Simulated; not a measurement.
# S: a listed cell, distorted in several ways, part 2 of 2

A set of self-consistent runs on S under random distortions, further strains and shifts, swapped elements, to map its energy surface near the listed cell.

DFT PBE, scalar-relativistic, plane waves, PAW.

### Step 8. A distortion of lower symmetry

The change: strain xx, yy, zz, yz, xz, xy = +4.7, +3.2, +4.7, +0.0, +0.0, +0.0 %.

Input file input.yaml:

```yaml
crystal:
  lattice:
    - [0.0, 2.0573119844, 2.0872272395]
    - [2.0872272395, 0.0, 2.0872272395]
    - [2.0872272395, 2.0573119844, 0.0]
  atoms:
    - { symbol: S, position: [0.0, 0.0, 0.0] }
basis:
  ecutwfc: 420
kpoints:
  mp_grid: { grid: [16, 16, 16] }
hamiltonian:
  xc: pbe
scf:
  occupations: { method: gaussian, width: 0.1 }
output:
  forces: true
  stress: true
  eigenvalues: true
  write_density: true
  write_potential: true
  elf: true
  volumetric_format: npy
```

Launch:

```bash
> dft run input.yaml --threads 1 --pin off --max-ram 1331MiB --backend cpu --events-out ev --progress --plain --runs-dir out
```

What it wrote, cut to the lines that bear on the results:

```text
Warning: RAYON_NUM_THREADS=1 ignored (pool sized by the plan → 1); use --threads N
[...]
Pseudopotentials: kind: paw
Pseudopotential: S, paw, valence charge 6, recommended cutoff 420 eV (normal), S.paw
Functional definition: PBE
[...]
Crystal: 1 atoms, lattice volume = 17.925 Å³
Basis set: ecut = 420 eV, 339 PW (Γ), exchange–correlation on 40×40×40 points (8 copies of the dense FFT grid, shifted against one another)
Bands: 7, of which v1, the nominal top of the filled ones, is band 3 counted from 1 (2 counted from 0)
Symmetry: 16 space group operations
Space group: I4/mmm (ITA 139), of the structure as read, at distance tolerance 2.6e-5 Å
k-points: 349 of 4096
[...]
SCF iter   1: F=—  HF=-900.733902 eV  |F-HF|=—  |Δ(HF+E_count)|=         —  Δρ=1.17e-3  dr2=6.18e-5  ethr=1.77e-3  ⟨swp⟩=7.6  Hψ=22238  notcnv=0
[...]
SCF iter   6: F=-900.734312 eV  HF=-900.734312 eV  |F-HF|=3.29e-9  |Δ(HF+E_count)|=   3.73e-8  Δρ=5.23e-6  dr2=5.39e-9  ethr=1.56e-9  ⟨swp⟩=5.5  Hψ=12064  notcnv=0
[...]
SCF converged after 6 iterations
Free energy (F): -900.734312 eV
[...]
E sigma→0 (E₀):  -900.732370 eV
Entropy (-TS):   -0.003884 eV (-3.884 meV/atom)
Fermi energy:    7.112580 eV
[...]
--- Forces (eV/Å), atoms counted from 1 ---
  atom   1  S      0.00000000     0.00000000     0.00000000
[...]
--- Stress (GPa, compression-positive) ---
       -7.362387      -0.000000       0.000000
       -0.000000      -7.936146       0.000000
        0.000000       0.000000      -7.362387
  P = ⅓ Tr σ = -7.5536 GPa (-75.536 kbar)
--- Band table (eV; the first three rows and the last of 349) ---
  k-point 0: bands = ["-8.4335", "9.6966", "9.6966", "9.7066", "18.8581", "18.8581", "19.0311"]
[...]
```

It took 9.8 s on 1 thread of an x86-64 CPU, shared host; peak memory 0.35 GiB.

Axes a, b and c in the maps are those of this run's conventional cell (a, b, c = 2.952, 2.952, 4.115 Å).

Density in a lattice plane of the grid's cell (edges 2.95 and 4.11 Å, at 0.000 of the third edge), which holds S.

Ten even steps from ' ' (0.02 e/Å³) to '@' (1.06 e/Å³):
```
--++%%@@@@**==::......::==**@@@@%%++
%%@@@@@@##++--::......::--++##@@@@@@
@@@@%%##++==::..........::==++##%%@@
##****==--::....      ....::--==****
------::::......      ......::::----
..............          ............
                ......              
            ..............          
            ..............          
            ..............          
            ..............          
            ..............          
                ......              
..............          ............
------::::......      ......::::----
##****==--::....      ....::--==****
@@@@%%##++==::..........::==++##%%@@
%%@@@@@@##++--::......::--++##@@@@@@
--++%%@@@@**==::......::==**@@@@%%++
  ::**@@@@##==::......::==##@@@@**::
```
Columns run along the first of these edges and rows up along the second, over one cell in 18 and 20 even steps from the bottom left corner. Atoms in the plane (fractional): S at (0.00, 0.00).

ELF in the same plane.

Ten even steps from ' ' (0.01) to '@' (0.84):
```
  ::++%%@@@@%%**--::--**%%@@@@%%++..
++**%%@@@@@@##++::..::++%%@@@@@@%%**
@@@@@@@@@@%%**--......--**%%@@@@@@@@
@@@@@@@@%%**==::..  ..::==**%%@@@@@@
%%%%%%**++--::..      ..::--++**%%%%
++++==--::......      ......::--==++
::::::..........................::::
          ..................        
          ......::::::......        
          ....::::::::::....        
          ......::::::......        
          ..................        
::::::..........................::::
++++==--::......      ......::--==++
%%%%%%**++--::..      ..::--++**%%%%
@@@@@@@@%%**==::..  ..::==**%%@@@@@@
@@@@@@@@@@%%**--......--**%%@@@@@@@@
++**%%@@@@@@%%++::..::++##@@@@@@%%**
  ..++%%@@@@%%**--::--**%%@@@@%%++::
    --##@@@@@@**--::--**@@@@@@##--  
```
Columns run along the first of these edges and rows up along the second, over one cell in 18 and 20 even steps from the bottom left corner. Atoms in the plane (fractional): S at (0.00, 0.00).

Both are smooth fields of the valence electrons: close to the nuclei they are not physical.

The highest ELF values outside the cores: 0.85 in the shell around S, 0.8 Å from S.

### Step 9. Substitution of an element: S → Se, first probe

The change: Se takes all sites of S, and lengths are scaled by 1.086 as a first guess of the size; strain xx, yy, zz, yz, xz, xy = +0.0, +0.0, +0.0, +0.0, +0.0, +0.0 %.

Input file input.yaml:

```yaml
crystal:
  lattice:
    - [0.0, 2.1646234179, 2.1646234179]
    - [2.1646234179, 0.0, 2.1646234179]
    - [2.1646234179, 2.1646234179, 0.0]
  atoms:
    - { symbol: Se, position: [0.0, 0.0, 0.0] }
basis:
  ecutwfc: 420
kpoints:
  mp_grid: { grid: [8, 8, 8] }
hamiltonian:
  xc: pbe
scf:
  occupations: { method: gaussian, width: 0.1 }
output:
  forces: true
  stress: true
  eigenvalues: true
```

Launch:

```bash
> dft run input.yaml --threads 1 --pin off --max-ram 1331MiB --backend cpu --events-out ev --progress --plain --runs-dir out
```

What it wrote, cut to the lines that bear on the results:

```text
Warning: RAYON_NUM_THREADS=1 ignored (pool sized by the plan → 1); use --threads N
[...]
[... 1 set-up line as earlier in the session ...]
Pseudopotential: Se, paw, valence charge 16, recommended cutoff 420 eV (normal), Se.paw
[... 1 set-up line as earlier in the session ...]
[...]
Crystal: 1 atoms, lattice volume = 20.285 Å³
Basis set: ecut = 420 eV, 411 PW (Γ), exchange–correlation on 48×48×48 points (8 copies of the dense FFT grid, shifted against one another)
Bands: 12, of which v1, the nominal top of the filled ones, is band 8 counted from 1 (7 counted from 0)
[... 1 set-up line as earlier in the session ...]
Space group: Fm-3m (ITA 225), of the structure as read, at distance tolerance 2.7e-5 Å
k-points: 29 of 512
[...]
SCF iter   1: F=—  HF=-5468.358140 eV  |F-HF|=—  |Δ(HF+E_count)|=         —  Δρ=1.61e-3  dr2=3.09e-4  ethr=1.77e-3  ⟨swp⟩=5.2  Hψ=2054  notcnv=0
[...]
SCF iter   6: F=-5468.358483 eV  HF=-5468.358483 eV  |F-HF|=3.10e-9  |Δ(HF+E_count)|=   5.32e-7  Δρ=3.51e-6  dr2=2.69e-9  ethr=6.25e-10  ⟨swp⟩=3.5  Hψ=1452  notcnv=0
[...]
SCF converged after 6 iterations
Free energy (F): -5468.358483 eV
[...]
E sigma→0 (E₀):  -5468.356824 eV
Entropy (-TS):   -0.003319 eV (-3.319 meV/atom)
Fermi energy:    11.219414 eV
[...]
--- Forces (eV/Å), atoms counted from 1 ---
  atom   1  Se    -0.00000000    -0.00000000     0.00000000
[...]
--- Stress (GPa, compression-positive) ---
        0.256904       0.000000       0.000000
        0.000000       0.256904      -0.000000
        0.000000       0.000000       0.256904
  P = ⅓ Tr σ = 0.2569 GPa (2.569 kbar)
--- Band table (eV; the first three rows and the last of 29) ---
  k-point 0: bands = ["-37.2723", "-37.2723", "-37.2723", "-37.2676", "-37.2676", "-4.9534", "14.1497", "14.1497", "14.1497", "22.2355", "23.2361", "23.2361"]
[...]
```

Wall time 1.7 s (1 thread of an x86-64 CPU, shared host); peak memory 0.28 GiB.

### Step 10. Substitution of an element: S → Se

input.yaml, as its differences from that of step 9:

```diff
@@ -10,3 +10,3 @@
 kpoints:
-  mp_grid: { grid: [8, 8, 8] }
+  mp_grid: { grid: [16, 16, 16] }
 hamiltonian:
```

Launch:

```bash
> dft run input.yaml --threads 1 --pin off --max-ram 1331MiB --backend cpu --events-out ev --progress --plain --runs-dir out
```

What it wrote, cut to the lines that bear on the results:

```text
Warning: RAYON_NUM_THREADS=1 ignored (pool sized by the plan → 1); use --threads N
[...]
[... 3 set-up lines as earlier in the session ...]
[...]
Crystal: 1 atoms, lattice volume = 20.285 Å³
Basis set: ecut = 420 eV, 411 PW (Γ), exchange–correlation on 48×48×48 points (8 copies of the dense FFT grid, shifted against one another)
Bands: 12, of which v1, the nominal top of the filled ones, is band 8 counted from 1 (7 counted from 0)
[... 2 set-up lines as earlier in the session ...]
k-points: 145 of 4096
[...]
SCF iter   1: F=—  HF=-5468.356279 eV  |F-HF|=—  |Δ(HF+E_count)|=         —  Δρ=1.57e-3  dr2=2.79e-4  ethr=1.77e-3  ⟨swp⟩=5.2  Hψ=10292  notcnv=0
[...]
SCF iter   6: F=-5468.356602 eV  HF=-5468.356602 eV  |F-HF|=4.07e-9  |Δ(HF+E_count)|=   9.45e-8  Δρ=4.18e-6  dr2=3.70e-9  ethr=6.25e-10  ⟨swp⟩=5.5  Hψ=8113  notcnv=0
[...]
SCF converged after 6 iterations
Free energy (F): -5468.356602 eV
[...]
E sigma→0 (E₀):  -5468.354944 eV
Entropy (-TS):   -0.003315 eV (-3.315 meV/atom)
Fermi energy:    11.107521 eV
[...]
--- Forces (eV/Å), atoms counted from 1 ---
  atom   1  Se    -0.00000000    -0.00000000     0.00000000
[...]
--- Stress (GPa, compression-positive) ---
        0.155793      -0.000000       0.000000
       -0.000000       0.155793       0.000000
        0.000000      -0.000000       0.155793
  P = ⅓ Tr σ = 0.1558 GPa (1.558 kbar)
--- Band table (eV; the first three rows and the last of 145) ---
  k-point 0: bands = ["-37.2722", "-37.2722", "-37.2722", "-37.2676", "-37.2676", "-4.9529", "14.1501", "14.1501", "14.1501", "22.2372", "23.2361", "23.2361"]
[...]
```

It took 5.5 s on 1 thread of an x86-64 CPU, shared host; peak memory 0.33 GiB.

### Step 11. Variant: dr2_threshold 1.0e-05, mixing.algorithm broyden, mixing.beta 0.3

input.yaml, as its differences from that of step 10:

```diff
@@ -15,5 +15,7 @@
   occupations: { method: gaussian, width: 0.1 }
+  convergence: { dr2_threshold: 1.0e-05 }
+  mixing: { algorithm: broyden, beta: 0.3 }
 output:
   forces: true
+  eigenvalues: true
   stress: true
-  eigenvalues: true
```

Launch:

```bash
> dft run input.yaml --threads 1 --pin off --max-ram 1331MiB --backend cpu --events-out ev --progress --plain --runs-dir out
```

What it wrote, cut to the lines that bear on the results:

```text
Warning: scf.convergence.dr2_threshold = 1e-5 eV is looser than this run's default, which is 1e-7 eV or tighter. The error in the forces grows as the threshold's square root, so leave the key out unless less accurate forces are enough
Warning: output.stress: scf.convergence.dr2_threshold = 1e-5 eV is looser than the 1e-10 eV advised for a printed stress (1e-10 eV for each atom of the cell: 1). What an SCF threshold leaves in a stress goes as its square root, and in the free energy as the threshold itself, and one [...]
Warning: RAYON_NUM_THREADS=1 ignored (pool sized by the plan → 1); use --threads N
[...]
[... 3 set-up lines as earlier in the session ...]
[...]
Crystal: 1 atoms, lattice volume = 20.285 Å³
Basis set: ecut = 420 eV, 411 PW (Γ), exchange–correlation on 48×48×48 points (8 copies of the dense FFT grid, shifted against one another)
Bands: 12, of which v1, the nominal top of the filled ones, is band 8 counted from 1 (7 counted from 0)
[... 2 set-up lines as earlier in the session ...]
k-points: 145 of 4096
[...]
SCF iter   1: F=—  HF=-5468.356279 eV  |F-HF|=—  |Δ(HF+E_count)|=         —  Δρ=1.57e-3  dr2=2.79e-4  ethr=1.77e-3  ⟨swp⟩=5.2  Hψ=10292  notcnv=0
[...]
SCF iter   6: F=-5468.356601 eV  HF=-5468.356603 eV  |F-HF|=1.62e-6  |Δ(HF+E_count)|=   5.39e-6  Δρ=5.09e-5  dr2=5.73e-7  ethr=4.70e-8  ⟨swp⟩=6.1  Hψ=8557  notcnv=0
[...]
SCF converged after 6 iterations
Stability not checked: this state was not tested for a lower state beside it, because the mixer in use, unlike msr1, does not test its closes by its own steps (another_mixer; see scf.mixing.algorithm and scf.lower_state_search)
Free energy (F): -5468.356601 eV
[...]
E sigma→0 (E₀):  -5468.354944 eV
Entropy (-TS):   -0.003314 eV (-3.314 meV/atom)
Fermi energy:    11.108194 eV
[...]
--- Forces (eV/Å), atoms counted from 1 ---
  atom   1  Se     0.00000000    -0.00000000     0.00000000
[...]
--- Stress (GPa, compression-positive) ---
        0.157923       0.000000      -0.000000
        0.000000       0.157923      -0.000000
       -0.000000      -0.000000       0.157923
  P = ⅓ Tr σ = 0.1579 GPa (1.579 kbar)
--- Band table (eV; the first three rows and the last of 145) ---
  k-point 0: bands = ["-37.2676", "-37.2676", "-37.2676", "-37.2630", "-37.2630", "-4.9522", "14.1509", "14.1509", "14.1509", "22.2378", "23.2365", "23.2365"]
[...]
```

Wall time 5.9 s (1 thread of an x86-64 CPU, shared host); peak memory 0.32 GiB.

```tsv
run	ending	energy change	pressure (GPa)	gap (eV)	force (eV/Å)	cycles	time
step 10	converged	0	0.2	0.00	0.00	6	5.5 s
variant	converged	0.0 meV/atom	0.2	0.00	0.00	6	5.9 s
```

Same state: the changed convergence setting and mixing leaves the energy within 0.5 meV/atom.

### Step 12. Summary of results

This closing draws on all 2 parts.

| step | case | energy (meV/atom) | pressure (GPa) | largest force (eV/Å) | gap on the mesh (eV) |
| --- | --- | --- | --- | --- | --- |
| 2 | a distortion of lower symmetry | +0.0 | 0.5 | 0.00 | 0.00 |
| 5 | a random distortion, cell strained | +68.0 | -8.2 | 0.00 | 0.00 |
| 6 | a distortion that keeps the symmetry | +8.8* | -0.7 | 0.00 | 0.00 |
| 8 | a distortion of lower symmetry | +55.0 | -7.6 | 0.00 | 0.00 |
| 10 | substitution of an element: S → Se | n/a | 0.2 | 0.00 | 0.00 |

Energies are counted from step 2, with the smearing taken to zero; a star marks another k mesh, which can shift energies by itself, so starred rows don't rank against the others. Other atoms or functionals have another zero of energy (n/a). A gap of 0.00 means none on the mesh at this level.

With one atom in the cell, moving it shifts the whole crystal, so no force arises from that. The distorted cells of the listed formula and level show no gap on the mesh. Spin polarisation is off in the runs that give these values; a magnetic solution could lie lower.
